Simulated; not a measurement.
## How TiOs stores the work of compression

Level of theory: DFT PBEsol, scalar-relativistic, plane waves, PAW. (420 eV cutoff, 14×14×14 k-mesh, Gaussian smearing of 0.10 eV, no spin polarisation)

The relaxed crystal:

```
CELL_PARAMETERS angstrom
3.06207 0.00000 0.00000
0.00000 3.06207 0.00000
0.00000 0.00000 3.06207
ATOMIC_POSITIONS crystal
Ti 0.50000 0.50000 0.50000
Os 0.00000 0.00000 0.00000
```

Cell and atoms were relaxed at each target pressure within the start's symmetry (Pm-3m), at zero temperature; other phases can be more stable under pressure. H = E + PV with P the target; E is the free energy at the smearing used, whose derivative the pressure is, per atom and counted from zero pressure.

Spin–orbit coupling is left out, which can shift energies with elements as heavy as these.

```tsv
P (GPa)	V (Å³/atom)	E − E0 (meV)	H − H0 (meV)
0	14.355	0.0	0.0
3	14.198	1.5	267.3
8	13.956	9.7	706.6
15	13.648	31.7	1309.5
30	13.085	109.9	2560.0
60	12.220	348.5	4924.6
```

Thermodynamics gives dH/dP = V along a relaxed path. Integrate V over P by the trapezoid rule and compare with the computed enthalpies.

With 1 eV/Å³ = 160.22 GPa, each step adds the mean volume times ΔP / 160.22:
```
P (GPa)  ∫V dP (meV) H − H0 (meV) difference (meV)
      3        267.3         267.3               0.0
      8        706.6         706.6               0.1
     15       1309.7        1309.5               0.2
     30       2561.1        2560.0               1.1
     60       4930.2        4924.6               5.5
```

V(P) curves upward, so the trapezoid rule runs high; integrating a smooth curve through the same points (P as a polynomial of degree 4 in ln V) puts that excess at about 5.5 meV at 60 GPa, against the 5.5 meV found.

At 60 GPa, how much of the enthalpy change is stored energy and how much is the PV term?

E rises by 349 meV/atom and PV is 60 × 12.220 / 160.22 = 4576 meV/atom, so PV makes 93 % of ΔH. So between rival structures at high pressure a small difference in volume can outweigh the difference in energy: 1 % of this volume is worth 45.8 meV/atom at this pressure.

What bulk modulus do the lowest pressures give?

From the pressures that the runs reached, -3.00 GPa (14.522 Å³) and 3.01 GPa (14.198 Å³), B = −ΔP/Δln V = 6.01 / 0.0225 = 266 GPa, a mean over that range.

Cost: 7 of the runs behind this (inputs of 2 atoms) needed 13 to 21 s of wall time each (median 16 s), on one thread of Arm Neoverse V1 or Intel Xeon Platinum 8259CL (Skylake/Cascade Lake). Among them: PBEsol cell relaxation, 20 s. Launch command: `dft run input.yaml --threads 1 --pin off --max-ram 2560MiB --backend cpu --events-out ev --progress --plain --runs-dir out`. The hosts were shared, so the times are rough. The program was a development build.
